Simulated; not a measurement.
ScAg: frozen-core PAW against all-electron methods

```
Sc Ag
1.0
     3.41200    0.00000    0.00000
     0.00000    3.41200    0.00000
     0.00000    0.00000    3.41200
Sc Ag
1 1
Direct
  0.50000 0.50000 0.50000
  0.00000 0.00000 0.00000
```

Atoms are numbered in the order listed.

The cell is COD entry 1509537, as deposited and not checked against the literature; nothing was relaxed.

Levels of theory: DFT, PBEsol, PAW with the program's default frozen-core files, scalar-relativistic; DFT, PBEsol, all-electron LAPW, scalar-relativistic.

For PAW: a Γ-centred 10×10×10 k mesh, Fermi–Dirac smearing of 0.05 eV, cutoff 420 eV, no spin polarisation; the PAW files were made with PBE, and the program remakes their frozen cores for this functional. LAPW targets a basis error of 0.5 meV/atom. The runs share mesh, smearing and spin set-up. Plane-wave (PAW) pressures include the program's estimate of the Pulay term.

Stress and pressure are positive in compression.

Levels count from the Fermi level.

PAW results:

```tsv
quantity	PAW
pressure (GPa)	-2.16
highest filled level at R (eV)	-1.240
lowest empty level at R (eV)	3.207
highest filled level at M (eV)	-0.009
lowest empty level at M (eV)	0.885
highest filled level at X (eV)	-2.447
lowest empty level at X (eV)	0.068
```

Problem. What does all-electron LAPW give for the same quantities?

Solution. 
```json
{"quantity": "pressure (GPa)", "LAPW": "-2.17"}
{"quantity": "highest filled level at R (eV)", "LAPW": "-1.241"}
{"quantity": "lowest empty level at R (eV)", "LAPW": "3.205"}
{"quantity": "highest filled level at M (eV)", "LAPW": "-0.008"}
{"quantity": "lowest empty level at M (eV)", "LAPW": "0.885"}
{"quantity": "highest filled level at X (eV)", "LAPW": "-2.446"}
{"quantity": "lowest empty level at X (eV)", "LAPW": "0.067"}
```

Of two timed runs behind this (inputs of 2 atoms), the shorter took 7.7 s of wall time and the longer 9.9 s, on one thread of Intel Xeon 6975P-C (Granite Rapids). Launch command: `dft run input.yaml --threads 1 --pin off --max-ram 3072MiB --backend cpu --events-out ev --progress --plain --runs-dir out`. The hosts were shared with other jobs. The program was a development build.
